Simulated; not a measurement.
# Cs2GeF6 (database structure): how the settings move a single-point run

Question: which choices in the input matter for Cs2GeF6 (database structure)?

Method: reference: DFT PBE, plane waves, PAW, scalar-relativistic, no spin polarisation.

## Step 1: The system as given

It takes space group Fm-3m (No. 225, cubic). The conventional cell has a = 9.081 Å, b = 9.081 Å, c = 9.081 Å, α = 90.00°, β = 90.00°, γ = 90.00°. Around Ge (site symmetry m-3m) lie 6 F at 1.82 Å. Cs (site symmetry -43m) is surrounded by 12 F at 3.24 Å. F (site symmetry 4mm) is surrounded by 1 Ge at 1.82 Å.

Coordinates:

```cif
data_structure
_symmetry_space_group_name_H-M 'P 1'
_symmetry_Int_Tables_number 1
_cell_length_a 6.4214
_cell_length_b 6.4214
_cell_length_c 6.4214
_cell_angle_alpha 60.000
_cell_angle_beta 60.000
_cell_angle_gamma 60.000
_cell_volume 187.23
loop_
_atom_site_label
_atom_site_type_symbol
_atom_site_fract_x
_atom_site_fract_y
_atom_site_fract_z
_atom_site_occupancy
Ge1 Ge 0.00000 0.00000 0.00000 1
Cs1 Cs 0.25000 0.25000 0.25000 1
Cs2 Cs 0.75000 0.75000 0.75000 1
F1 F 0.80000 0.20000 0.20000 1
F2 F 0.20000 0.80000 0.20000 1
F3 F 0.20000 0.80000 0.80000 1
F4 F 0.80000 0.20000 0.80000 1
F5 F 0.20000 0.20000 0.80000 1
F6 F 0.80000 0.80000 0.20000 1
```

## Step 2: Reference

The input, input.yaml:

```yaml
crystal:
  lattice:
    - [0.0, 4.540636, 4.540636]
    - [4.540636, 0.0, 4.540636]
    - [4.540636, 4.540636, 0.0]
  atoms:
    - { symbol: Ge, position: [0.0, 0.0, 0.0] }
    - { symbol: Cs, position: [0.25, 0.25, 0.25] }
    - { symbol: Cs, position: [0.75, 0.75, 0.75] }
    - { symbol: F, position: [0.8, 0.2, 0.2] }
    - { symbol: F, position: [0.2, 0.8, 0.2] }
    - { symbol: F, position: [0.2, 0.8, 0.8] }
    - { symbol: F, position: [0.8, 0.2, 0.8] }
    - { symbol: F, position: [0.2, 0.2, 0.8] }
    - { symbol: F, position: [0.8, 0.8, 0.2] }
  symmetry: { tolerance: 0.0003 }
kpoints:
  mp_grid: { grid: [4, 4, 4], shift: [0, 0, 0] }
magnetization:
  spin_polarized: false
scf:
  occupations: { method: fermi_dirac }
hamiltonian:
  pseudopotentials: { kind: paw }
  xc: pbe
basis:
  ecutwfc: 420
output:
  forces: true
  stress: true
  eigenvalues: true
```

Run with:

```sh
> dft run input.yaml --threads 1 --pin off --max-ram 2560MiB --backend cpu --events-out ev --progress --plain --runs-dir out
```

Output (excerpt; [...] marks lines left out):

```text
Warning: RAYON_NUM_THREADS=1 ignored (pool sized by the plan → 1); use --threads N
[...]
Pseudopotentials: kind: paw
Pseudopotential: Ge, paw, valence charge 14, recommended cutoff 420 eV (normal), Ge.paw
Pseudopotential: Cs, paw, valence charge 9, recommended cutoff 420 eV (normal), Cs.paw
Pseudopotential: F, paw, valence charge 7, recommended cutoff 420 eV (normal), F.paw
Functional definition: PBE
[...]
Crystal: 9 atoms, lattice volume = 187.232 Å³
Basis set: ecut = 420 eV, 3695 PW (Γ), exchange–correlation on 90×90×90 points (8 copies of the dense FFT grid, shifted against one another)
Bands: 46, of which v1, the nominal top of the filled ones, is band 37 counted from 1 (36 counted from 0)
Symmetry: 48 space group operations
Space group: Fm-3m (ITA 225), of the structure as read, at distance tolerance 1.7e-3 Å
k-points: 8 of 64
[...]
SCF iter   1: F=—  HF=-20494.946178 eV  |F-HF|=—  |Δ(HF+E_count)|=         —  Δρ=5.41e-4  dr2=2.17e-4  ethr=1.77e-3  ⟨swp⟩=8.6  Hψ=1590  notcnv=0
[...]
SCF iter   7: F=-20494.948553 eV  HF=-20494.948553 eV  |F-HF|=9.28e-10  |Δ(HF+E_count)|=   3.19e-8  Δρ=2.06e-6  dr2=6.60e-9  ethr=1.35e-10  ⟨swp⟩=8.1  Hψ=1438  notcnv=0
[...]
SCF converged after 7 iterations
Free energy (F): -20494.948553 eV
[...]
E sigma→0 (E₀):  -20494.948553 eV
Fermi energy:    3.937261 eV
[...]
--- Forces (eV/Å), atoms counted from 1 ---
  atom   1  Ge     0.00000000    -0.00000000     0.00000000
  atom   2  Cs     0.00000000     0.00000000     0.00000000
  atom   3  Cs    -0.00000000     0.00000000    -0.00000000
  atom   4  F      0.43426356    -0.00000000     0.00000000
  atom   5  F      0.00000000     0.43426356    -0.00000000
  atom   6  F     -0.43426356     0.00000000    -0.00000000
  atom   7  F     -0.00000000    -0.43426356    -0.00000000
  atom   8  F     -0.00000000    -0.00000000     0.43426356
[...]
--- Stress (GPa, compression-positive) ---
        1.945137       0.000000      -0.000000
        0.000000       1.945137      -0.000000
       -0.000000       0.000000       1.945137
  P = ⅓ Tr σ = 1.9451 GPa (19.451 kbar)
--- Band table (eV; the first three rows and the last of 8) ---
[...]
```

It took 6.7 s on 1 thread of AMD EPYC 7R43 (Zen 3), shared host; peak memory 0.51 GiB.

## Step 3: Changing settings: xc r2scan, ecutrho_ratio 8

input.yaml: that of step 2 with these lines changed.

```diff
@@ -24,5 +24,6 @@
   pseudopotentials: { kind: paw }
-  xc: pbe
+  xc: r2scan
 basis:
   ecutwfc: 420
+  ecutrho_ratio: 8
 output:
```

Run with:

```sh
> dft run input.yaml --threads 1 --pin off --max-ram 2560MiB --backend cpu --events-out ev --progress --plain --runs-dir out
```

Output (excerpt; [...] marks lines left out):

```text
Warning: basis.ecutwfc = 420 eV is below the records' recommended 500 eV, and the density's cutoff is lower with it unless basis.ecutrho_ratio is high enough to keep the records' density cutoff: compare with a run at a higher cutoff
Warning: RAYON_NUM_THREADS=1 ignored (pool sized by the plan → 1); use --threads N
[...]
[... 1 set-up line as earlier in the session ...]
Pseudopotential: Ge, paw, valence charge 14, recommended cutoff 500 eV (meta_gga), Ge.paw
Pseudopotential: Cs, paw, valence charge 9, recommended cutoff 500 eV (meta_gga), Cs.paw
Pseudopotential: F, paw, valence charge 7, recommended cutoff 500 eV (meta_gga), F.paw
Functional definition: r2SCAN
[...]
Crystal: 9 atoms, lattice volume = 187.232 Å³
Basis set: ecut = 420 eV, 3695 PW (Γ), exchange–correlation on 256×256×256 points (64 copies of the dense FFT grid, shifted against one another)
Bands: 46, of which v1, the nominal top of the filled ones, is band 37 counted from 1 (36 counted from 0)
[... 1 set-up line as earlier in the session ...]
[...]
SCF iter   8: F=-20543.001932 eV  HF=-20543.001932 eV  |F-HF|=1.52e-9  |Δ(HF+E_count)|=   1.53e-9  Δρ=2.18e-6  dr2=1.04e-8  dr2_τ=2.56e-10  ethr=1.35e-10  ⟨swp⟩=4.9  Hψ=1285  notcnv=0
[...]
SCF converged after 8 iterations
Free energy (F): -20543.001932 eV
[...]
E sigma→0 (E₀):  -20543.001932 eV
Fermi energy:    3.799516 eV
[...]
--- Forces (eV/Å), atoms counted from 1 ---
  atom   1  Ge     0.00000000    -0.00000000     0.00000000
  atom   2  Cs     0.00000000    -0.00000000     0.00000000
  atom   3  Cs    -0.00000000    -0.00000000     0.00000000
  atom   4  F     -0.18879214    -0.00000000     0.00000000
  atom   5  F      0.00000000    -0.18879214     0.00000000
  atom   6  F      0.18879214    -0.00000000     0.00000000
  atom   7  F     -0.00000000     0.18879214     0.00000000
  atom   8  F     -0.00000000    -0.00000000    -0.18879214
[...]
--- Stress (GPa, compression-positive) ---
       -1.095138       0.000000       0.000000
       -0.000000      -1.095138       0.000000
       -0.000000       0.000000      -1.095138
  P = ⅓ Tr σ = -1.0951 GPa (-10.951 kbar)
--- Band table (eV; the first three rows and the last of 8) ---
[...]
```

Wall time 25 s (1 thread of AMD EPYC 7R43 (Zen 3), shared host); peak memory 1.7 GiB.

A change of functional puts the total energy on another scale; the pressure goes from 1.9 to -1.1 GPa, the gap on the mesh goes from 6.33 to 7.21 eV and the largest force goes from 0.43 to 0.19 eV/Å. The numerical grids changed too. The cutoff is under what these potentials recommend, as the log warns, so basis error is mixed in. Cost: 8 SCF cycles against 7, 25 s against 6.7 s.

## Step 4: Changed: occupations.method methfessel_paxton, occupations.width 0.1

input.yaml: that of step 2 with these lines changed.

```diff
@@ -21,3 +21,3 @@
 scf:
-  occupations: { method: fermi_dirac }
+  occupations: { method: methfessel_paxton, width: 0.1 }
 hamiltonian:
```

Run with:

```sh
> dft run input.yaml --threads 1 --pin off --max-ram 2560MiB --backend cpu --events-out ev --progress --plain --runs-dir out
```

Output (excerpt; [...] marks lines left out):

```text
Warning: RAYON_NUM_THREADS=1 ignored (pool sized by the plan → 1); use --threads N
[...]
[... 5 set-up lines as earlier in the session ...]
[...]
Crystal: 9 atoms, lattice volume = 187.232 Å³
Basis set: ecut = 420 eV, 3695 PW (Γ), exchange–correlation on 90×90×90 points (8 copies of the dense FFT grid, shifted against one another)
Bands: 46, of which v1, the nominal top of the filled ones, is band 37 counted from 1 (36 counted from 0)
[... 2 set-up lines as earlier in the session ...]
k-points: 8 of 64
[...]
Fermi energy:    3.693772 eV
Step filling:    the computed levels leave a gap of 6.3264 eV = 63.3 smearing widths at the electron count; against every level under it full and every level over it empty, smearing changes F+E_penalty+E_count by +0.00e0 meV and its σ→0 estimate by +0.00e0 meV
[...]
--- Forces (eV/Å), atoms counted from 1 ---
  atom   1  Ge     0.00000000     0.00000000    -0.00000000
  atom   2  Cs    -0.00000000     0.00000000     0.00000000
  atom   3  Cs    -0.00000000    -0.00000000    -0.00000000
  atom   4  F      0.43426360    -0.00000000     0.00000000
  atom   5  F      0.00000000     0.43426360    -0.00000000
  atom   6  F     -0.43426360    -0.00000000     0.00000000
  atom   7  F     -0.00000000    -0.43426360     0.00000000
  atom   8  F     -0.00000000     0.00000000     0.43426360
[...]
--- Stress (GPa, compression-positive) ---
        1.945138       0.000000       0.000000
        0.000000       1.945138       0.000000
        0.000000       0.000000       1.945138
  P = ⅓ Tr σ = 1.9451 GPa (19.451 kbar)
--- Band table (eV; the first three rows and the last of 8) ---
[...]
```

Wall time 8 s (1 thread of AMD EPYC 7R43 (Zen 3), shared host); peak memory 0.51 GiB.

The changed input (smearing) leaves the energy the same to the digits printed.

## Step 5: The same system, input altered

input.yaml: that of step 2 with these lines changed.

```diff
@@ -22,2 +22,3 @@
   occupations: { method: fermi_dirac }
+  algorithm: direct_min
 hamiltonian:
@@ -31 +32,2 @@
   eigenvalues: true
+total_charge: 1
```

Run with:

```sh
> dft run input.yaml --threads 1 --pin off --max-ram 2560MiB --backend cpu --events-out ev --progress --plain --runs-dir out
```

Output (excerpt; [...] marks lines left out):

```text
Warning: RAYON_NUM_THREADS=1 ignored (pool sized by the plan → 1); use --threads N
[...]
[... 5 set-up lines as earlier in the session ...]
[...]
Crystal: 9 atoms, lattice volume = 187.232 Å³
Basis set: ecut = 420 eV, 3695 PW (Γ), exchange–correlation on 90×90×90 points (8 copies of the dense FFT grid, shifted against one another)
Bands: 46, of which v1, the nominal top of the filled ones, is band 37 counted from 1 (36 counted from 0)
[... 2 set-up lines as earlier in the session ...]
k-points: 8 of 64
[...]
Free energy (F): -20495.309119 eV
[...]
E sigma→0 (E₀):  -20495.167007 eV
Entropy (-TS):   -0.284223 eV (-31.580 meV/atom)
Fermi energy:    -0.164469 eV
[...]
--- Forces (eV/Å), atoms counted from 1 ---
  atom   1  Ge     0.00000000    -0.00000000    -0.00000000
  atom   2  Cs     0.00000000    -0.00000000    -0.00000000
  atom   3  Cs     0.00000000    -0.00000000     0.00000000
  atom   4  F      0.22062979    -0.00000000    -0.00000000
  atom   5  F      0.00000000     0.22062979    -0.00000000
  atom   6  F     -0.22062979     0.00000000    -0.00000000
  atom   7  F      0.00000000    -0.22062979     0.00000000
  atom   8  F     -0.00000000    -0.00000000     0.22062979
[...]
--- Stress (GPa, compression-positive) ---
        4.741497       0.000000       0.000000
        0.000000       4.741497      -0.000000
       -0.000000      -0.000000       4.741497
  P = ⅓ Tr σ = 4.7415 GPa (47.415 kbar)
--- Band table (eV; the first three rows and the last of 8) ---
[...]
```

It took 38 s on 1 thread of AMD EPYC 7R43 (Zen 3), shared host; peak memory 0.57 GiB.

## Step 6: Checking the result

The run converged and reported no error. That alone doesn't make the input a sound one.

In the input, total_charge is 1. With this charge the calculation describes a differently charged system.

The way back: delete total_charge (the default then holds).

After a change of charge the difference of the totals has no physical meaning; the pressure goes from 1.9 to 4.7 GPa, the Fermi level moves into a band, so no gap parts filled from empty levels (it was 6.33 eV) and the largest force goes from 0.43 to 0.22 eV/Å. A charged periodic cell is neutralised by a uniform background, so its energy and pressure also depend on the cell's size. Cost: 8 SCF cycles against 7, 38 s against 6.7 s.

## Step 7: Changed: n_extra_bands 16

input.yaml: that of step 2 with these lines changed.

```diff
@@ -22,2 +22,3 @@
   occupations: { method: fermi_dirac }
+  n_extra_bands: 16
 hamiltonian:
@@ -31 +32,5 @@
   eigenvalues: true
+  write_density: true
+  write_potential: true
+  elf: true
+  volumetric_format: npy
```

Run with:

```sh
> dft run input.yaml --threads 1 --pin off --max-ram 2560MiB --backend cpu --events-out ev --progress --plain --runs-dir out
```

Output (excerpt; [...] marks lines left out):

```text
Warning: RAYON_NUM_THREADS=1 ignored (pool sized by the plan → 1); use --threads N
scf.n_extra_bands = 16 over 37 filled bands (N_el = 74.0): the run solves 53 bands
[...]
[... 5 set-up lines as earlier in the session ...]
[...]
Crystal: 9 atoms, lattice volume = 187.232 Å³
Basis set: ecut = 420 eV, 3695 PW (Γ), exchange–correlation on 90×90×90 points (8 copies of the dense FFT grid, shifted against one another)
Bands: 53, of which v1, the nominal top of the filled ones, is band 37 counted from 1 (36 counted from 0)
[... 2 set-up lines as earlier in the session ...]
k-points: 8 of 64
[...]
WARN: The input density's exchange-correlation potential varies sharply where the density is thin. Do not read a vacuum level from v_tot or v_xc, or from such a field of the output density. On a cell that repeats whose density bears no net charge and no dipole along the vacuum's axis use [...]
SCF converged after 7 iterations
Free energy (F): -20494.948553 eV
[...]
E sigma→0 (E₀):  -20494.948553 eV
Fermi energy:    3.937231 eV
[...]
--- Forces (eV/Å), atoms counted from 1 ---
  atom   1  Ge     0.00000000    -0.00000000    -0.00000000
  atom   2  Cs    -0.00000000     0.00000000     0.00000000
  atom   3  Cs     0.00000000    -0.00000000     0.00000000
  atom   4  F      0.43423082    -0.00000000     0.00000000
  atom   5  F      0.00000000     0.43423082     0.00000000
  atom   6  F     -0.43423082     0.00000000    -0.00000000
  atom   7  F     -0.00000000    -0.43423082     0.00000000
  atom   8  F     -0.00000000     0.00000000     0.43423082
[...]
--- Stress (GPa, compression-positive) ---
        1.945055      -0.000000       0.000000
       -0.000000       1.945055      -0.000000
       -0.000000       0.000000       1.945055
  P = ⅓ Tr σ = 1.9451 GPa (19.451 kbar)
--- Band table (eV; the first three rows and the last of 8) ---
[...]
```

Wall time 9.5 s (1 thread of AMD EPYC 7R43 (Zen 3), shared host); peak memory 0.5 GiB.

Energy and cycle count are those of the reference, so the change (band count) left the result and the number of cycles as they were.

## Step 8: All runs together

| run | ending | energy change | pressure (GPa) | gap (eV) | force (eV/Å) | cycles | time |
| --- | --- | --- | --- | --- | --- | --- | --- |
| reference | converged | 0 | 1.9 | 6.33 | 0.43 | 7 | 6.7 s |
| 1: xc r2scan, ecutrho_ratio 8 | converged | not comparable | -1.1 | 7.21 | 0.19 | 8 | 25 s |
| 2: occupations.method methfessel_paxton, occupations.width 0.1 | converged | 0.0 meV/atom (σ→0) | 1.9 | 6.33 | 0.43 | 7 | 8 s |
| 3: scf.algorithm direct_min, total_charge 1 | converged | not comparable | 4.7 | 0.00 | 0.22 | 8 | 38 s |
| 4: n_extra_bands 16 | converged | 0.0 meV/atom | 1.9 | 6.33 | 0.43 | 7 | 9.5 s |

Times don't compare one to one where runs were asked for different outputs or read a saved state (see the inputs); cycles may leave out searches for a lower state.

Residual by cycle in the longest SCF loop of each run; runs are numbered as in the table. The quantity is the density residual dr2, in eV.

| cycle | reference | run 1 | run 2 | run 3 | run 4 |
| --- | --- | --- | --- | --- | --- |
| 1 | 2.2e-4 | 0.0981 | 2.2e-4 | 1.08 | 2.5e-4 |
| 2 | 1.4e-4 | 0.0118 | 1.4e-4 | 0.422 | 2.0e-4 |
| 3 | 2.5e-5 | 0.0018 | 2.5e-5 | 0.0153 | 3.8e-5 |
| 4 | 5.0e-6 | 6.8e-5 | 5.0e-6 | 1.9e-4 | 1.3e-5 |
| 5 | 1.2e-6 | 6.4e-6 | 1.2e-6 | 1.6e-5 | 2.3e-6 |
| 6 | 2.0e-7 | 6.3e-7 | 2.0e-7 | 1.3e-6 | 5.1e-7 |
| 7 | 6.6e-9 | 1.8e-7 | 6.6e-9 | 4.3e-8 | 1.6e-8 |
| 8 | - | 1.0e-8 | - | 1.3e-9 | - |

What this shows: Of the converged runs whose energies compare with the reference's, none moves it noticeably. Run 1 ran under the cutoff that the potentials recommend, as the log warns, so basis error is mixed into its values. The gap of the reference lacks spin-orbit coupling, though the cell holds Cs.

These are semilocal Kohn-Sham gaps, which aren't the measured quantity. Such gaps usually fall short of the measured ones.
